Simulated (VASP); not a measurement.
Write the native input for VASP 6.6.1 that does the following.

* Task: band structure
* Functional: r2SCAN
* Potentials or basis: VASP PAW PBE potentials, release 64 (Al, O)
* Cutoff: 520 eV
* k mesh: 5 × 5 × 5
* Occupations: fermi-dirac, width 0.05 eV
* Spin: no spin polarisation
* Further INCAR settings: ALGO = Normal; EDIFF = 1e-06

The structure of Al2O3 lies in POSCAR:

```
Al2O3
1.0
    2.3988000139      1.3849478338      4.4627087000
   -2.3988000139      1.3849478338      4.4627087000
    0.0000000000     -2.7698956675      4.4627087000
Al O
4 6
Direct
    0.6931981500      0.6931981500      0.6931981500
    0.3068018500      0.3068018500      0.3068018500
    0.5000000000      0.5000000000      0.5000000000
    0.0000000000      0.0000000000      0.0000000000
    0.1079725200      0.3960377100      0.7203614700
    0.2796385300      0.8920274800      0.6039622900
    0.6039622900      0.2796385300      0.8920274800
    0.3960377100      0.7203614700      0.1079725200
    0.7203614700      0.1079725200      0.3960377100
    0.8920274800      0.6039622900      0.2796385300
```

Measurements of this composition are mostly on another form, of space group No. 167.

The input as run:

INCAR

```
  PREC = Accurate
  ENCUT = 520
  EDIFF = 1E-6
  ISMEAR = -1
  SIGMA = 0.05
  LREAL = False
  LASPH = True
  NELM = 100
  ALGO = Normal
  ISIF = 2
  LWAVE = False
  LCHARG = False
  METAGGA = R2SCAN
  LMIXTAU = True
```

KPOINTS

```
regular mesh
0
Gamma
  5 5 5
```

KPOINTS_OPT

```
path GLB1,BZGX,QFP1Z,LP
10
line-mode
reciprocal
 0.0000000000  0.0000000000  0.0000000000  G
 0.5000000000  0.0000000000  0.0000000000  L

 0.5000000000  0.0000000000  0.0000000000  L
 0.5000000000  0.2308730922 -0.2308730922  B1

 0.7691269078  0.5000000000  0.2308730922  B
 0.5000000000  0.5000000000  0.5000000000  Z

 0.5000000000  0.5000000000  0.5000000000  Z
 0.0000000000  0.0000000000  0.0000000000  G

 0.0000000000  0.0000000000  0.0000000000  G
 0.3654365461  0.0000000000 -0.3654365461  X

 0.6345634539  0.3654365461  0.0000000000  Q
 0.5000000000  0.5000000000  0.0000000000  F

 0.5000000000  0.5000000000  0.0000000000  F
 0.6345634539  0.6345634539  0.2308730922  P1

 0.6345634539  0.6345634539  0.2308730922  P1
 0.5000000000  0.5000000000  0.5000000000  Z

 0.5000000000  0.0000000000  0.0000000000  L
 0.7691269078  0.3654365461  0.3654365461  P
```

Potentials or basis: VASP PAW PBE potentials, release 64 (Al, O).

Launch:

```console
$ cat potpaw_PBE.64/Al/POTCAR potpaw_PBE.64/O/POTCAR > POTCAR
$ mpirun -np 1 vasp_std > vasp.out
```

Results of the run:

```json
{
 "Pressure": "0.4 GPa",
 "Largest force": "0.022 eV/Å",
 "Band gap on the k mesh": "6.95 eV, indirect (least direct gap 6.97 eV)",
 "Band gap along the path": "6.94 eV, indirect (least direct gap 6.97 eV)"
}
```

Caveat: the PAW data sets were made with another functional, which shifts forces and pressure a little.

It took 14 min on 1 thread of Intel(R) Xeon(R) Platinum 8375C CPU @ 2.90GHz (Ice Lake) (shared host), peak memory 0.27 GiB.
